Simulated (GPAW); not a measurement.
# CsHgF3 (Pm-3m) in GPAW: convergence with smearing function

Aim: find how far smearing function must go before the results for CsHgF3 settle, at PBE. This setting moves, with any that are tied to it; all else stays.

Program: GPAW 26.7.0. These are calculated values, not measurements. Logs are shortened: lines on timing, memory, paths and dates and some standing lists are left out, and cuts for length are marked. The log counts tension as positive stress, the text compression.

## Step 1: The crystal as given

The structure is cubic, space group Pm-3m (No. 221). Conventional cell: a = 4.570 Å, b = 4.570 Å, c = 4.570 Å, α = 90.00°, β = 90.00°, γ = 90.00°. Hg (site symmetry m-3m) has 6 F at 2.29 Å as nearest neighbours. Cs (site symmetry m-3m) has 12 F at 3.23 Å as nearest neighbours. F (site symmetry 4/mmm) has 2 Hg at 2.29 Å as nearest neighbours.

## Step 2: With smearing function fermi-dirac

The input, run.py:

```python
from ase.dft.bandgap import bandgap
from ase.io import read, write
from ase.units import GPa
from gpaw import GPAW, PW

atoms = read('CsHgF3.xyz')

calc = GPAW(mode=PW(800),
            xc='PBE',
            kpts={'size': (5, 5, 5), 'gamma': True},
            occupations={'name': 'fermi-dirac', 'width': 0.1},
            nbands=36,
            convergence={'density': 1e-05, 'energy': 1e-05},
            maxiter=100,
            txt='gpaw.txt')
atoms.calc = calc
energy = atoms.get_potential_energy()
forces = atoms.get_forces()
stress = atoms.get_stress()
calc.write('gs.gpw')
write('result.traj', atoms)
print(f'Energy: {energy:.6f} eV')
print('Forces (eV/A):')
print(forces.round(4))
print('Stress (GPa):', (stress / GPa).round(3))
print('Fermi level:', round(calc.get_fermi_level(), 4), 'eV')
print(f'Gap: {bandgap(calc)[0]:.4f} eV, direct: {bandgap(calc, direct=True)[0]:.4f} eV')
```

The input, CsHgF3.xyz:

```xyz
5
Lattice="4.5700000000 0.0000000000 0.0000000000 0.0000000000 4.5700000000 0.0000000000 0.0000000000 0.0000000000 4.5700000000" Properties=species:S:1:pos:R:3 pbc="T T T"
Hg     2.2850000000      2.2850000000      2.2850000000
Cs     0.0000000000      0.0000000000      0.0000000000
F      2.2850000000      2.2850000000      0.0000000000
F      2.2850000000      0.0000000000      2.2850000000
F      0.0000000000      2.2850000000      2.2850000000
```

Potentials or basis: GPAW PAW data sets (gpaw-data 1.2.1), pw.

Run with:

```
$ OMP_NUM_THREADS=1 python run.py
```

Wall time 23 s (1 thread of Intel Xeon Platinum 8488C (Sapphire Rapids), shared host); peak memory 0.22 GiB.

The run converged. Its results:

```yaml
Free_energy: -17.1175 eV
Pressure: 3.0 GPa
Band_gap_on_the_k_mesh: 1.08 eV, indirect (least direct gap 2.97 eV)
```

## Step 3: With smearing function gaussian

Changes to run.py since step 2:

```diff
@@ -10,3 +10,3 @@
             kpts={'size': (5, 5, 5), 'gamma': True},
-            occupations={'name': 'fermi-dirac', 'width': 0.1},
+            occupations={'name': 'methfessel-paxton', 'order': 0, 'width': 0.1},
             nbands=36,
```

CsHgF3.xyz is that of step 2.

Potentials or basis: GPAW PAW data sets (gpaw-data 1.2.1), pw.

Run with:

```
$ OMP_NUM_THREADS=1 python run.py
```

It took 23 s on 1 thread of Intel Xeon Platinum 8488C (Sapphire Rapids), shared host; peak memory 0.23 GiB.

It converged, with:

```yaml
Free_energy: -17.1174 eV
Pressure: 3.0 GPa
Band_gap_on_the_k_mesh: 1.08 eV, indirect (least direct gap 2.97 eV)
```

## Step 4: With smearing function marzari-vanderbilt

Changes to run.py since step 3:

```diff
@@ -10,3 +10,3 @@
             kpts={'size': (5, 5, 5), 'gamma': True},
-            occupations={'name': 'methfessel-paxton', 'order': 0, 'width': 0.1},
+            occupations={'name': 'marzari-vanderbilt', 'width': 0.1},
             nbands=36,
```

CsHgF3.xyz is that of step 3.

Run with:

```
$ OMP_NUM_THREADS=1 python run.py
```

Run time: 23 s. Hardware: 1 thread of Intel Xeon Platinum 8488C (Sapphire Rapids), shared host; peak memory 0.22 GiB.

Results (log left out):

```yaml
Free_energy: -17.1174 eV
Pressure: 3.0 GPa
Band_gap_on_the_k_mesh: 1.08 eV, indirect (least direct gap 2.97 eV)
```

## Step 5: With smearing function methfessel-paxton

Changes to run.py since step 4:

```diff
@@ -10,3 +10,3 @@
             kpts={'size': (5, 5, 5), 'gamma': True},
-            occupations={'name': 'marzari-vanderbilt', 'width': 0.1},
+            occupations={'name': 'methfessel-paxton', 'width': 0.1, 'order': 1},
             nbands=36,
```

CsHgF3.xyz is that of step 4.

Run with:

```
$ OMP_NUM_THREADS=1 python run.py
```

It took 23 s on 1 thread of Intel Xeon Platinum 8488C (Sapphire Rapids), shared host; peak memory 0.22 GiB.

The run converged. Its results:

```
Free energy            : -17.1173 eV
Pressure               : 3.0 GPa
Band gap on the k mesh : 1.08 eV, indirect (least direct gap 2.97 eV)
```

## Step 6: With smearing function tetrahedron-method

Changes to run.py since step 5:

```diff
@@ -10,3 +10,3 @@
             kpts={'size': (5, 5, 5), 'gamma': True},
-            occupations={'name': 'methfessel-paxton', 'width': 0.1, 'order': 1},
+            occupations={'name': 'tetrahedron-method'},
             nbands=36,
```

CsHgF3.xyz is that of step 5.

Potentials or basis: GPAW PAW data sets (gpaw-data 1.2.1), pw.

Run with:

```
$ OMP_NUM_THREADS=1 python run.py
```

Run time: 23 s. Hardware: 1 thread of Intel Xeon Platinum 8488C (Sapphire Rapids), shared host; peak memory 0.22 GiB.

The run converged. Its results:

```
Free energy            : -17.1174 eV
Pressure               : 3.0 GPa
Band gap on the k mesh : 1.08 eV, indirect (least direct gap 2.97 eV)
```

## Step 7: With smearing function improved-tetrahedron-method

Changes to run.py since step 6:

```diff
@@ -10,3 +10,3 @@
             kpts={'size': (5, 5, 5), 'gamma': True},
-            occupations={'name': 'tetrahedron-method'},
+            occupations={'name': 'improved-tetrahedron-method'},
             nbands=36,
```

CsHgF3.xyz is that of step 6.

Run with:

```
$ OMP_NUM_THREADS=1 python run.py
```

It took 23 s on 1 thread of Intel Xeon Platinum 8488C (Sapphire Rapids), shared host; peak memory 0.23 GiB.

Results (log left out):

| Quantity | Value |
| --- | --- |
| Free energy | -17.1174 eV |
| Pressure | 3.0 GPa |
| Band gap on the k mesh | 1.08 eV, indirect (least direct gap 2.97 eV) |

## Step 8: With smearing function fixed

Changes to run.py since step 7:

```diff
@@ -10,3 +10,3 @@
             kpts={'size': (5, 5, 5), 'gamma': True},
-            occupations={'name': 'improved-tetrahedron-method'},
+            occupations={'width': 0.0},
             nbands=36,
```

CsHgF3.xyz is that of step 7.

Potentials or basis: GPAW PAW data sets (gpaw-data 1.2.1), pw.

Run with:

```
$ OMP_NUM_THREADS=1 python run.py
```

gpaw.txt:

```text
__  _  _
 | _ |_)|_||  |
 |__||  | ||/\| - 26.7.0

Input parameters:
  mode=PW(ecut=800.0),
  convergence={'density': 1e-05, 'energy': 1e-05},
  kpts=MonkhorstPack(size=(5, 5, 5), gamma=True),
  maxiter=100,
  nbands=36,
  occupations=Occupations(width=0.0),
  xc=XC(name='PBE')

Diagonalizing LCAO Hamiltonian
Converting LCAO to pw mode
    .----------.
   /|          |
  / |          |
 *  |          |
 |  |          |
 | F|   Hg     |
 |  .--F-------.
 | /    F     /
 |/          /
 Cs---------*

Atoms  # Å, Bohr magnetons
|   | symbol |        x |        y |        z |    initial magnetic moments |
|---|--------|----------|----------|----------|-----------------------------|
| 0 |     Hg | 2.285000 | 2.285000 | 2.285000 | ( 0.0000,  0.0000,  0.0000) |
| 1 |     Cs | 0.000000 | 0.000000 | 0.000000 | ( 0.0000,  0.0000,  0.0000) |
| 2 |      F | 2.285000 | 2.285000 | 0.000000 | ( 0.0000,  0.0000,  0.0000) |
| 3 |      F | 2.285000 | 0.000000 | 2.285000 | ( 0.0000,  0.0000,  0.0000) |
| 4 |      F | 0.000000 | 2.285000 | 2.285000 | ( 0.0000,  0.0000,  0.0000) |

Unit cell  # Å
| periodic |        x |        y |        z |  lengths |    angles |
|----------|----------|----------|----------|----------|-----------|
|      yes | 4.570000 | 0.000000 | 0.000000 | 4.570000 | 90.000000 |
|      yes | 0.000000 | 4.570000 | 0.000000 | 4.570000 | 90.000000 |
|      yes | 0.000000 | 0.000000 | 4.570000 | 4.570000 | 90.000000 |

Number of symmetries: 48
Symmetry operations  # r_c * U_cc + t_c -> r_c
|    | kind |            matrix            |
|----|------|------------------------------|
|  0 |  E   |  1, 0, 0,  0, 1, 0,  0, 0, 1 |
|  1 |  σ   |  1, 0, 0,  0, 1, 0,  0, 0,-1 |
|  2 |  σ   |  1, 0, 0,  0, 0, 1,  0, 1, 0 |
|  3 |  C4  |  1, 0, 0,  0, 0, 1,  0,-1, 0 |
|  4 |  C4  |  1, 0, 0,  0, 0,-1,  0, 1, 0 |
|  5 |  σ   |  1, 0, 0,  0, 0,-1,  0,-1, 0 |
|  6 |  σ   |  1, 0, 0,  0,-1, 0,  0, 0, 1 |
|  7 |  C2  |  1, 0, 0,  0,-1, 0,  0, 0,-1 |
|  8 |  σ   |  0, 1, 0,  1, 0, 0,  0, 0, 1 |
|  9 |  C2  |  0, 1, 0,  1, 0, 0,  0, 0,-1 |
| 10 |  C3  |  0, 1, 0,  0, 0, 1,  1, 0, 0 |
| 11 |  S6  |  0, 1, 0,  0, 0, 1, -1, 0, 0 |
| 12 |  S6  |  0, 1, 0,  0, 0,-1,  1, 0, 0 |
| 13 |  C3  |  0, 1, 0,  0, 0,-1, -1, 0, 0 |
| 14 |  C4  |  0, 1, 0, -1, 0, 0,  0, 0, 1 |
| 15 |  S4  |  0, 1, 0, -1, 0, 0,  0, 0,-1 |
| 16 |  C3  |  0, 0, 1,  1, 0, 0,  0, 1, 0 |
| 17 |  S6  |  0, 0, 1,  1, 0, 0,  0,-1, 0 |
| 18 |  σ   |  0, 0, 1,  0, 1, 0,  1, 0, 0 |
| 19 |  C4  |  0, 0, 1,  0, 1, 0, -1, 0, 0 |
| 20 |  C2  |  0, 0, 1,  0,-1, 0,  1, 0, 0 |
| 21 |  S4  |  0, 0, 1,  0,-1, 0, -1, 0, 0 |
| 22 |  S6  |  0, 0, 1, -1, 0, 0,  0, 1, 0 |
| 23 |  C3  |  0, 0, 1, -1, 0, 0,  0,-1, 0 |
| 24 |  S6  |  0, 0,-1,  1, 0, 0,  0, 1, 0 |
| 25 |  C3  |  0, 0,-1,  1, 0, 0,  0,-1, 0 |
| 26 |  C4  |  0, 0,-1,  0, 1, 0,  1, 0, 0 |
| 27 |  σ   |  0, 0,-1,  0, 1, 0, -1, 0, 0 |
| 28 |  S4  |  0, 0,-1,  0,-1, 0,  1, 0, 0 |
| 29 |  C2  |  0, 0,-1,  0,-1, 0, -1, 0, 0 |
| 30 |  C3  |  0, 0,-1, -1, 0, 0,  0, 1, 0 |
| 31 |  S6  |  0, 0,-1, -1, 0, 0,  0,-1, 0 |
| 32 |  C4  |  0,-1, 0,  1, 0, 0,  0, 0, 1 |
| 33 |  S4  |  0,-1, 0,  1, 0, 0,  0, 0,-1 |
| 34 |  S6  |  0,-1, 0,  0, 0, 1,  1, 0, 0 |
| 35 |  C3  |  0,-1, 0,  0, 0, 1, -1, 0, 0 |
| 36 |  C3  |  0,-1, 0,  0, 0,-1,  1, 0, 0 |
| 37 |  S6  |  0,-1, 0,  0, 0,-1, -1, 0, 0 |
| 38 |  σ   |  0,-1, 0, -1, 0, 0,  0, 0, 1 |
| 39 |  C2  |  0,-1, 0, -1, 0, 0,  0, 0,-1 |
| 40 |  σ   | -1, 0, 0,  0, 1, 0,  0, 0, 1 |
| 41 |  C2  | -1, 0, 0,  0, 1, 0,  0, 0,-1 |
| 42 |  C2  | -1, 0, 0,  0, 0, 1,  0, 1, 0 |
| 43 |  S4  | -1, 0, 0,  0, 0, 1,  0,-1, 0 |
| 44 |  S4  | -1, 0, 0,  0, 0,-1,  0, 1, 0 |
| 45 |  C2  | -1, 0, 0,  0, 0,-1,  0,-1, 0 |
| 46 |  C2  | -1, 0, 0,  0,-1, 0,  0, 0, 1 |
| 47 |  i   | -1, 0, 0,  0,-1, 0,  0, 0,-1 |

[... 85 lines left out ...]
    |------|--------|-------------|----------|
    |   5s |  2.000 |     -26.706 |    1.164 |
    |   6s |  1.000 |      -2.085 |    1.164 |
    |   5p |  6.000 |     -13.523 |    1.058 |
    |    p |        |      13.688 |    1.058 |
    |    d |        |       0.000 |    1.058 |

    Using partial waves for Cs as LCAO basis

  F:
    name:    Fluorine
    Z:       9.0
    valence: 7
    core:    2
    charge:  0.0  # [|e|]
    compensation charges:
      type: gauss
      rc: 0.20  # [Å]
      lmax: 2
    cutoffs:
      filter: 1.14  # [Å]
      core: 0.74  # [Å]
    projectors
    | kind |    occ | energy [eV] | rcut [Å] |
    |------|--------|-------------|----------|
    |   2s |  2.000 |     -29.898 |    0.635 |
    |   2p |  5.000 |     -11.110 |    0.635 |
    |    s |        |      -2.687 |    0.635 |
    |    p |        |      16.102 |    0.635 |
    |    d |        |       0.000 |    0.635 |

    Using partial waves for F as LCAO basis

Reference energy: -753098.097569  # eV

eigensolver:
  PPCG
  Converge bands: occupied
  niter=2

density mixing:
  MSR1-Mixer
  Pratt-step length: 0.05
  Maximum mixing coefficient: 0.75
  Old densities: 10
  SVD Regularization: 0.005
  Good broyden scale: 1.0
  Trust region scale: 1.0
  Backstep threshold: 4.0
  History deletion threshold: 6.0
  Fourier metric: weight=20.0, sigma=0.015

occupation numbers:
  # Zero width

poisson solver:
  ecut: 6400.0  # eV

xc functional:
[... 9 lines left out ...]
|iter     | |      energy | eigst |  dens |
|---------|-|-------------|-------|-------|
|iter:   1| |  -18.995091 | -0.19 |       |
|iter:   2| |  -18.489041 | -1.81 | -1.16 |
|iter:   3| |  -17.101491 | -0.74 | -1.21 |
|iter:   4| |  -17.102499 | -2.67 | -1.61 |
|iter:   5| |  -17.116732 | -2.91 | -1.91 |
|iter:   6| |  -17.117173 | -4.28 | -2.92 |
|iter:   7| |  -17.117358 | -5.03 | -3.29 |
|iter:   8| |  -17.117365c| -6.19 | -4.01 |
|iter:   9| |  -17.117365c| -7.64c| -4.48 |
|iter:  10| |  -17.117365c| -7.76c| -5.24c|

Converged in 10 steps
Energy contributions relative to reference atoms: (reference = -753098.097569)

Energy contributions:
  Kinetic:          66.420659
  Coulomb:         -56.978017
  Zero:             -2.186802
  External:          0.000000
  Xc:              -24.373205
  Entropy:           0.000000
  Spinorbit:         0.000000
  ----------------------------
  Free energy:     -17.117365
  Extrapolated:    -17.117365

dipole moment: (-39.361990, -39.361990, -39.361990)  # |e|*Ang

Fermi level: 3.344
Eigenvalues  # (at kpt = [0.000, 0.000, 0.000])
| band index |      eig [eV] | occ [0-2] |
|------------|---------------|-----------|
|          0 |       -57.833 |     2.000 |
|        ... |               |           |
|         16 |        -0.610 |     2.000 |
|         17 |        -0.610 |     2.000 |
|         18 |         0.661 |     2.000 |
|         19 |         0.661 |     2.000 |
|         20 |         0.661 |     2.000 |
|         21 |         0.916 |     2.000 |
[... 8 lines left out ...]
|         30 |        12.366 |     0.000 |
|         31 |        14.137 |     0.000 |
|        ... |               |           |
|         35 |        19.661 |     0.000 |

Gap: 1.079 eV
Transition (v -> c):
  (s=0, k=7, n=23, [0.40, 0.40, 0.00]) -> (s=0, k=0, n=24, [0.00, 0.00, 0.00])
Direct/indirect transitions are different
Direct gap: 2.967 eV
Transition at: (s=0, k=0, n=23, [0.00, 0.00, 0.00])

Forces  # eV/Ang
|        x |        y |        z |
|----------|----------|----------|
| -0.00000 | -0.00000 | -0.00000 |  # Hg   0
|  0.00000 |  0.00000 |  0.00000 |  # Cs   1
|  0.00000 |  0.00000 |  0.00000 |  # F    2
|  0.00000 |  0.00000 |  0.00000 |  # F    3
|  0.00000 |  0.00000 |  0.00000 |  # F    4

Stress tensor  # eV/Ang^3
|         x |         y |         z |
|-----------|-----------|-----------|
| -0.018592 |  0.000000 |  0.000000 |
|  0.000000 | -0.018592 |  0.000000 |
|  0.000000 |  0.000000 | -0.018592 |

# Writing to gs.gpw (mode='')
```

stdout:

```text
Energy: -17.117365 eV
Forces (eV/A):
[[-0. -0. -0.]
 [ 0.  0.  0.]
 [ 0.  0.  0.]
 [ 0.  0.  0.]
 [ 0.  0.  0.]]
Stress (GPa): [-2.979 -2.979 -2.979  0.     0.     0.   ]
Fermi level: 3.3442 eV
Gap: 1.0790 eV, direct: 2.9673 eV
```

It took 23 s on 1 thread of Intel Xeon Platinum 8488C (Sapphire Rapids), shared host; peak memory 0.23 GiB.

What came out:

```yaml
Free_energy: -17.1174 eV
Pressure: 3.0 GPa
Band_gap_on_the_k_mesh: 1.08 eV, indirect (least direct gap 2.97 eV)
```

## Step 9: The series at a glance

```
          smearing function  energy less the tightest run, at zero smearing (meV/atom)  SCF cycles  CPU time (s)  peak memory (GiB)
                fermi-dirac                                                       0.04          10            23               0.22
                   gaussian                                                       0.00          10            23               0.23
         marzari-vanderbilt                                                       0.00          10            23               0.22
          methfessel-paxton                                                       0.01          10            23               0.22
         tetrahedron-method                                                       0.00          10            23               0.22
improved-tetrahedron-method                                                       0.00          10            23               0.23
                      fixed                                                       0.00          10            23               0.23
```

Against the tightest run, the energy stays within 1 meV/atom from fermi-dirac on. The tightest run that finished is the yardstick and may itself not be fully converged.

Caveats: spin-orbit coupling is left out, which moves the levels of the heavy elements; an odd mesh through Γ misses points on the zone boundary, where band edges often lie.
